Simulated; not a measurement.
Debugging a calculation of Al$_{2}$Ru

The input below was meant for crystalline Al$_{2}$Ru, with r2SCAN, plane waves and PAW.

```yaml
crystal:
  lattice:
    - [-1.56042162, 1.56042162, 4.22180559]
    - [1.56042162, -1.56042162, 4.22180559]
    - [1.56042162, 1.56042162, -4.22180559]
  atoms:
    - { symbol: Al, position: [0.65920219, 0.65920219, 0.0] }
    - { symbol: Al, position: [0.34079781, 0.34079781, 0.0] }
    - { symbol: Ru, position: [0.0, 0.0, 0.0] }
basis:
  ecutwfc: 500
kpoints:
  mp_grid: { grid: [18, 18, 18] }
hamiltonian:
  xc: r2scan
scf:
  occupations: { method: gaussian, width: 0.1 }
  max_iter: 12
  convergence: { dr2_threshold: "1e-19 eV" }
output:
  forces: true
  stress: true
  eigenvalues: true
```

Command:

```bash
dft run input.yaml --threads 1 --pin off --max-ram 2560MiB --backend cpu --events-out ev --progress --plain --runs-dir out
```

The program printed (HF is the Harris–Foulkes energy, dr2 the density residual in eV):

```text
basis.fft_grid_basis auto: the FFT boxes are laid along the combinations [[1, 0, 1], [0, 1, 1], [0, 0, 1]] of the cell's own vectors, 3.121, 3.121 and 4.764 Å long. The dense box has 24×24×36 points. Along the cell's own vectors, as sized, it would have 36×36×36, 2.25 times as many. Of the 16 symmetry operations that the crystal satisfies within crystal.symmetry.tolerance (time reversal apart …
Pseudopotential: Al, paw, valence charge 3, recommended cutoff 500 eV (meta_gga)
Pseudopotential: Ru, paw, valence charge 16, recommended cutoff 500 eV (meta_gga)
Crystal: 3 atoms, lattice volume = 41.119 Å³
Basis set: ecut = 500 eV, 1047 PW (Γ), FFT grids on a1+a3, a2+a3, a3, exchange–correlation on 96×96×144 points (64 copies of the dense FFT grid, shifted against one another)
Bands: 15, of which v1, the nominal top of the filled ones, is band 11 counted from 1 (10 counted from 0)
Symmetry: 16 space group operations
Space group: I4/mmm (ITA 139), of the structure as read, at distance tolerance 3.5e-5 Å
k-points: 480 of 5832
PAW frozen core: Al, regenerated for the run's functional (the file was generated under x = pbe(κ = 0.804, μ = 0.2195), c = pbe(β = 0.0667))
PAW frozen core: Ru, regenerated for the run's functional (the file was generated under x = pbe(κ = 0.804, μ = 0.2195), c = pbe(β = 0.0667))
Initial density: superposition of atomic densities, corrected by the library's trained network
SCF iter   1: HF=-6973.751829 eV  Δρ=8.66e-3  dr2=1.71e-2  dr2_τ=3.64e-2
SCF iter   2: HF=-6973.774942 eV  Δρ=4.18e-3  dr2=6.86e-3  dr2_τ=4.59e-4
SCF iter   3: HF=-6973.776607 eV  Δρ=5.22e-3  dr2=1.68e-2  dr2_τ=1.20e-3  recentre
SCF iter   4: HF=-6973.773859 eV  Δρ=6.99e-4  dr2=7.52e-5  dr2_τ=9.90e-6
   ...
SCF iter  10: HF=-6973.773861 eV  Δρ=6.05e-8  dr2=8.02e-13  dr2_τ=9.66e-14
SCF iter  11: HF=-6973.773861 eV  Δρ=3.88e-9  dr2=1.90e-15  dr2_τ=8.25e-16
SCF iter  12: HF=-6973.773861 eV  Δρ=1.11e-9  dr2=8.31e-16  dr2_τ=5.11e-17
Error: did not converge after 12 iterations: dr2 = 8.31e-16 (threshold 1.00e-19), under the density mixer `msr1`, which `scf.mixing.algorithm: auto` chose by the deck's other keys (type `scf.mixing.algorithm: msr1` to keep it); raise `scf.max_iter`, which need not help a stalled SCF …
```

Task: Why did this happen?

Result: The fault is an SCF threshold too tight for the iterations allowed. The residual can't fall so far within the iterations allowed. The cure is the default threshold.

Fix:

```diff
 scf:
-  max_iter: 12
-  convergence: { dr2_threshold: "1e-19 eV" }
```

Result of the mended run: a pressure of 0.12 GPa, a largest force of 0.018 eV/Å, no gap.

The mended run took 12 s on 1 thread of AMD EPYC 9R45 96-Core Processor (Zen 5) (shared host), peak memory 0.71 GiB.